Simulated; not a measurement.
# TlF (Fmmm): equation of state

Aim: energy against volume of TlF in PBE, for its equilibrium volume and stiffness.

Everything below comes from runs of the program. Logs are shortened: lines on timing, memory, paths and dates and some standing lists are left out, and cuts for length are marked.

## (1) The crystal as given

The structure is orthorhombic, space group Fmmm (No. 69). The conventional cell has a = 5.180 Å, b = 5.495 Å, c = 6.080 Å, α = 90.00°, β = 90.00°, γ = 90.00°. Tl (site symmetry mmm) has 4 F at 2.59 to 2.75 Å as nearest neighbours. F (site symmetry mmm) is surrounded by 4 Tl at 2.59 to 2.75 Å.

## (2) Single point, PBE, 20.33 Å³/atom (volume scaled by 0.94)

input.yaml reads:

```yaml
crystal:
  lattice:
    - [0.0, 2.6914128337, 2.9779417705]
    - [2.5371280216, 0.0, 2.9779417705]
    - [2.5371280216, 2.6914128337, 0.0]
  atoms:
    - { symbol: Tl, position: [0.0, 0.0, 0.0] }
    - { symbol: F, position: [0.5, 0.5, 0.5] }
hamiltonian:
  xc: pbe
  pseudopotentials: { kind: paw }
kpoints:
  mp_grid: { grid: [8, 8, 8] }
scf:
  occupations: { method: fermi_dirac, width: 0.05 }
output:
  forces: true
  stress: true
  eigenvalues: true
  write_density: true
  write_potential: true
  elf: true
  volumetric_format: npy
```

Potentials or basis: built-in PAW.

Run with:

```
$ dft run input.yaml --threads 2 --pin off --max-ram 5120MiB --backend cpu --events-out ev --progress --plain --runs-dir out
```

Log:

```text
Warning: RAYON_NUM_THREADS=2 ignored (pool sized by the plan → 2); use --threads N
Engine: dft, aarch64-unknown-linux-gnu
Pseudopotentials: kind: paw
Pseudopotential: Tl, paw, valence charge 13, recommended cutoff 420 eV (normal), Tl.paw
Pseudopotential: F, paw, valence charge 7, recommended cutoff 420 eV (normal), F.paw
Functional definition: PBE
  parameter kappa = 0.804
  parameter beta = 0.06672455060314922
  exchange = pbe_x(kappa = kappa, mu = beta*pi^2/3)
  correlation = pbe_c(beta = beta)
Crystal: 2 atoms, lattice volume = 40.670 Å³
Basis set: ecut = 420 eV, 793 PW (Γ), exchange–correlation on 54×54×50 points (8 copies of the dense FFT grid, shifted against one another)
Bands: 14, of which v1, the nominal top of the filled ones, is band 10 counted from 1 (9 counted from 0)
Symmetry: 8 space group operations
Space group: Fmmm (ITA 69), of the structure as read, at distance tolerance 3.4e-5 Å
k-points: 95 of 512
Non-local potential: Tl, projectors of the file, l = 0: 2, l = 1: 2, l = 2: 2, l = 3: 1
Non-local potential: F, projectors of the file, l = 0: 2, l = 1: 2, l = 2: 1
PAW form: soft (Blöchl's): semilocal exchange-correlation on the pseudo side does not see the compensation charge
PAW one-centre angular grid: Tl, 590 points (default); XC on 64 Gauss nodes
PAW one-centre angular grid: F, 110 points (default); XC on 64 Gauss nodes
Initial density: superposition of atomic densities (neutral atoms: chi_scale 0, normalization atom), corrected by the library's trained network
Initial wavefunctions: pseudopotential atomic-orbital guess
Functional: x = pbe(κ = 0.804, μ = 0.2195149727645171), c = pbe(β = 0.06672455060314922)
SCF iter   1: F=—  HF=-12252.951241 eV  |F-HF|=—  |Δ(HF+E_count)|=         —  Δρ=1.95e-3  dr2=4.49e-4  ethr=1.77e-3  ⟨swp⟩=6.0  Hψ=7426  notcnv=0
preconditioner: auto → none  [insulator: Δε(μ)=1.699 eV  Ē_g=15.694 eV  σ=0.050 eV  W_gap=1.00  n_scr=12 (ndim 8)  ℏωp=26.0 eV  f_vac=0.028  D(μ)=0.00/eV (n_scr^D=0)  ε∞_Penn≈3.8]
SCF iter   2: F=—  HF=-12252.950395 eV  |F-HF|=—  |Δ(HF+E_count)|=   8.46e-4  Δρ=1.09e-3  dr2=1.76e-4  ethr=2.25e-6  ⟨swp⟩=2.0  Hψ=3034  notcnv=0
SCF iter   3: F=—  HF=-12252.950407 eV  |F-HF|=—  |Δ(HF+E_count)|=   1.13e-5  Δρ=6.03e-4  dr2=5.15e-5  ethr=8.79e-7  ⟨swp⟩=2.0  Hψ=2277  notcnv=0
SCF iter   4: F=—  HF=-12252.950409 eV  |F-HF|=—  |Δ(HF+E_count)|=   2.90e-6  Δρ=1.64e-4  dr2=3.04e-6  ethr=2.58e-7  ⟨swp⟩=2.2  Hψ=1834  notcnv=0
SCF iter   5: F=—  HF=-12252.950412 eV  |F-HF|=—  |Δ(HF+E_count)|=   2.58e-6  Δρ=2.74e-5  dr2=1.20e-7  ethr=1.52e-8  ⟨swp⟩=2.8  Hψ=2258  notcnv=0
SCF iter   6: F=-12252.950412 eV  HF=-12252.950412 eV  |F-HF|=1.55e-8  |Δ(HF+E_count)|=   2.15e-7  Δρ=5.32e-6  dr2=3.80e-9  ethr=5.00e-10  ⟨swp⟩=8.1  Hψ=8457  notcnv=0
SCF 1 converged in 6 iterations: F = -12252.950412 eV  dr2 = 3.80e-9
SCF converged after 6 iterations
Free energy (F): -12252.950412 eV
Harris-Foulkes:  -12252.950412 eV  (|F-HF|=1.55e-8)
Internal energy: -12252.950412 eV  (E = F + TS)
E sigma→0 (E₀):  -12252.950412 eV
Fermi energy:    7.467389 eV
--- Per-component energies (eV) ---
  E_band       = -33.938832
  E_kinetic    = 539.587903
  E_local      = -1494.512723  (includes V_loc(G=0)·N_el)
  E_nonlocal   = 391.643683
  E_hartree    = 555.066107
  E_xc         = -311.927810
  E_vxc        = -245.784498  (∫ρ·V_xc dr)
  E_paw        = -10362.267538  (= ΣΔE_a)
  E_vpaw       = -335.006954  (= ΣTr[D̂ρ^β])
  E_aug_tail   = 0.002075  (compensation charges beyond the density's cutoff)
  E_ewald      = -1570.542110
  E_smearing   = -0.000000  (= −TS)
  E_closure    = -0.000000  (closes the sum)
  Σ components = -12252.950412   (vs F -12252.950412, Δ=0.00e0)
--- Forces (eV/Å), atoms counted from 1 ---
  atom   1  Tl     0.00000000     0.00000000    -0.00000000
  atom   2  F      0.00000000     0.00000000    -0.00000000
  max |Σ_I F_I| component: 1.42e-29 eV/Å
--- Stress (GPa, compression-positive) ---
       12.767232       0.000000       0.000000
        0.000000       6.836238       0.000000
        0.000000       0.000000       1.715626
  P = ⅓ Tr σ = 7.1064 GPa (71.064 kbar)
--- Band table (eV; the first three rows and the last of 95) ---
  k-point 0: bands = ["-15.1290", "-3.2018", "-3.1289", "-3.1231", "-3.1118", "-2.9168", "1.3523", "3.1953", "3.4213", "3.6121", "15.5357", "16.9276", "17.8373", "18.7863"]
  k-point 1: bands = ["-15.1142", "-3.1897", "-3.1409", "-3.1139", "-3.1021", "-2.9545", "1.1826", "3.3783", "3.5584", "3.7926", "14.3152", "15.7818", "17.0048", "18.1916"]
  k-point 2: bands = ["-15.0785", "-3.2126", "-3.1795", "-3.1050", "-3.0352", "-3.0203", "0.9642", "3.5968", "3.6340", "4.6402", "11.8265", "14.4445", "16.0132", "17.8484"]
  k-point 94: bands = ["-15.0673", "-3.2857", "-3.0517", "-2.9771", "-2.9192", "-2.8634", "2.3874", "2.9371", "3.2159", "3.6433", "9.5783", "14.4131", "14.8339", "16.2404"]
```

It took 1.4 s on 2 threads of Arm Neoverse V2, shared host; peak memory 0.34 GiB.

Results:

```
Free energy            : -12252.9504 eV
Pressure               : 7.1 GPa
Band gap on the k mesh : 1.69 eV, direct
```

Caveat: the pressure holds a Pulay correction of +0.3 GPa for the finite cutoff; spin-orbit coupling is left out, which as a rule narrows the gap of such compounds by several tenths of an eV.

## (3) Single point, PBE, 20.77 Å³/atom (volume scaled by 0.96)

input.yaml reads:

```yaml
crystal:
  lattice:
    - [0.0, 2.7103670697, 2.9989138824]
    - [2.554995709, 0.0, 2.9989138824]
    - [2.554995709, 2.7103670697, 0.0]
  atoms:
    - { symbol: Tl, position: [0.0, 0.0, 0.0] }
    - { symbol: F, position: [0.5, 0.5, 0.5] }
hamiltonian:
  xc: pbe
  pseudopotentials: { kind: paw }
kpoints:
  mp_grid: { grid: [8, 8, 8] }
scf:
  occupations: { method: fermi_dirac, width: 0.05 }
output:
  forces: true
  stress: true
  eigenvalues: true
```

Potentials or basis: built-in PAW.

Run with:

```
$ dft run input.yaml --threads 2 --pin off --max-ram 5120MiB --backend cpu --events-out ev --progress --plain --runs-dir out
```

It took 1.2 s on 2 threads of Arm Neoverse V2, shared host; peak memory 0.33 GiB.

Results (log left out):

| Quantity | Value |
| --- | --- |
| Free energy | -12252.9854 eV |
| Pressure | 5.9 GPa |
| Band gap on the k mesh | 1.78 eV, direct |

Caveat: the pressure holds a Pulay correction of +0.3 GPa for the finite cutoff; spin-orbit coupling is left out, which as a rule narrows the gap of such compounds by several tenths of an eV.

## (4) Single point, PBE, 21.20 Å³/atom (volume scaled by 0.98)

input.yaml: that of step 3 with these lines changed.

```diff
@@ -2,5 +2,5 @@
   lattice:
-    - [0.0, 2.7103670697, 2.9989138824]
-    - [2.554995709, 0.0, 2.9989138824]
-    - [2.554995709, 2.7103670697, 0.0]
+    - [0.0, 2.7290598471, 3.0195967007]
+    - [2.5726169259, 0.0, 3.0195967007]
+    - [2.5726169259, 2.7290598471, 0.0]
   atoms:
@@ -19 +19,5 @@
   eigenvalues: true
+  write_density: true
+  write_potential: true
+  elf: true
+  volumetric_format: npy
```

Run with:

```
$ dft run input.yaml --threads 2 --pin off --max-ram 5120MiB --backend cpu --events-out ev --progress --plain --runs-dir out
```

Wall time 1.5 s (2 threads of Arm Neoverse V2, shared host); peak memory 0.34 GiB.

Results (log left out):

| Property | Result |
| --- | --- |
| Free energy | -12253.0142 eV |
| Pressure | 4.8 GPa |
| Band gap on the k mesh | 1.86 eV, direct |

Caveat: the pressure holds a Pulay correction of +0.3 GPa for the finite cutoff; spin-orbit coupling is left out, which as a rule narrows the gap of such compounds by several tenths of an eV.

## (5) Single point, PBE, 21.63 Å³/atom

input.yaml reads:

```yaml
crystal:
  lattice:
    - [0.0, 2.7475, 3.04]
    - [2.59, 0.0, 3.04]
    - [2.59, 2.7475, 0.0]
  atoms:
    - { symbol: Tl, position: [0.0, 0.0, 0.0] }
    - { symbol: F, position: [0.5, 0.5, 0.5] }
hamiltonian:
  xc: pbe
  pseudopotentials: { kind: paw }
kpoints:
  mp_grid: { grid: [8, 8, 8] }
scf:
  occupations: { method: fermi_dirac, width: 0.05 }
output:
  forces: true
  stress: true
  eigenvalues: true
```

Run with:

```
$ dft run input.yaml --threads 2 --pin off --max-ram 5120MiB --backend cpu --events-out ev --progress --plain --runs-dir out
```

It took 1.2 s on 2 threads of Arm Neoverse V2, shared host; peak memory 0.34 GiB.

Results (log left out):

```
Free energy            : -12253.0374 eV
Pressure               : 3.8 GPa
Band gap on the k mesh : 1.93 eV, direct
```

Caveat: the pressure holds a Pulay correction of +0.3 GPa for the finite cutoff; spin-orbit coupling is left out, which as a rule narrows the gap of such compounds by several tenths of an eV.

## (6) Single point, PBE, 22.07 Å³/atom (volume scaled by 1.02)

input.yaml: that of step 5 with these lines changed.

```diff
@@ -2,5 +2,5 @@
   lattice:
-    - [0.0, 2.7475, 3.04]
-    - [2.59, 0.0, 3.04]
-    - [2.59, 2.7475, 0.0]
+    - [0.0, 2.7656958945, 3.0601330371]
+    - [2.6071528178, 0.0, 3.0601330371]
+    - [2.6071528178, 2.7656958945, 0.0]
   atoms:
```

Potentials or basis: built-in PAW.

Run with:

```
$ dft run input.yaml --threads 2 --pin off --max-ram 5120MiB --backend cpu --events-out ev --progress --plain --runs-dir out
```

Run time: 1.2 s. Hardware: 2 threads of Arm Neoverse V2, shared host; peak memory 0.34 GiB.

The run converged. Its results:

| Property | Result |
| --- | --- |
| Free energy | -12253.0555 eV |
| Pressure | 2.9 GPa |
| Band gap on the k mesh | 2.00 eV, direct |

Caveat: the pressure holds a Pulay correction of +0.3 GPa for the finite cutoff; spin-orbit coupling is left out, which as a rule narrows the gap of such compounds by several tenths of an eV.

## (7) Single point, PBE, 22.50 Å³/atom (volume scaled by 1.04)

input.yaml: that of step 6 with these lines changed.

```diff
@@ -2,5 +2,5 @@
   lattice:
-    - [0.0, 2.7656958945, 3.0601330371]
-    - [2.6071528178, 0.0, 3.0601330371]
-    - [2.6071528178, 2.7656958945, 0.0]
+    - [0.0, 2.783655462, 3.0800045876]
+    - [2.6240828559, 0.0, 3.0800045876]
+    - [2.6240828559, 2.783655462, 0.0]
   atoms:
```

Run with:

```
$ dft run input.yaml --threads 2 --pin off --max-ram 5120MiB --backend cpu --events-out ev --progress --plain --runs-dir out
```

It took 1.2 s on 2 threads of Arm Neoverse V2, shared host; peak memory 0.34 GiB.

It converged, with:

```yaml
Free_energy: -12253.0691 eV
Pressure: 2.1 GPa
Band_gap_on_the_k_mesh: 2.07 eV, direct
```

Caveat: spin-orbit coupling is left out, which as a rule narrows the gap of such compounds by several tenths of an eV.

## (8) Single point, PBE, 22.93 Å³/atom (volume scaled by 1.06)

input.yaml: that of step 7 with these lines changed.

```diff
@@ -2,5 +2,5 @@
   lattice:
-    - [0.0, 2.783655462, 3.0800045876]
-    - [2.6240828559, 0.0, 3.0800045876]
-    - [2.6240828559, 2.783655462, 0.0]
+    - [0.0, 2.8013862296, 3.0996229802]
+    - [2.6407972101, 0.0, 3.0996229802]
+    - [2.6407972101, 2.8013862296, 0.0]
   atoms:
```

Run with:

```
$ dft run input.yaml --threads 2 --pin off --max-ram 5120MiB --backend cpu --events-out ev --progress --plain --runs-dir out
```

It took 1.2 s on 2 threads of Arm Neoverse V2, shared host; peak memory 0.34 GiB.

Results (log left out):

```yaml
Free_energy: -12253.0788 eV
Pressure: 1.4 GPa
Band_gap_on_the_k_mesh: 2.14 eV, direct
```

Caveat: spin-orbit coupling is left out, which as a rule narrows the gap of such compounds by several tenths of an eV.

## (9) Equation of state, PBE

Potentials or basis: built-in PAW.

No new run: the results of the series are fitted here.

What came out:

```
Equilibrium volume                        : 23.99 Å³/atom (rough: see the caveat)
Bulk modulus at fixed shape and positions : 28 GPa (rough)
```

Energy against volume, from the lowest point:
| volume (Å³/atom) | energy (meV/atom) |
| --- | --- |
| 20.335 | 64.21 |
| 20.767 | 46.72 |
| 21.200 | 32.34 |
| 21.633 | 20.74 |
| 22.065 | 11.66 |
| 22.498 | 4.85 |
| 22.931 | 0.00 |

Caveat: the minimum lies near or beyond the end of the volumes run; the cell was scaled at fixed shape and fractional positions, which overstates the stiffness of a crystal with free parameters, most of all of layers and chains.
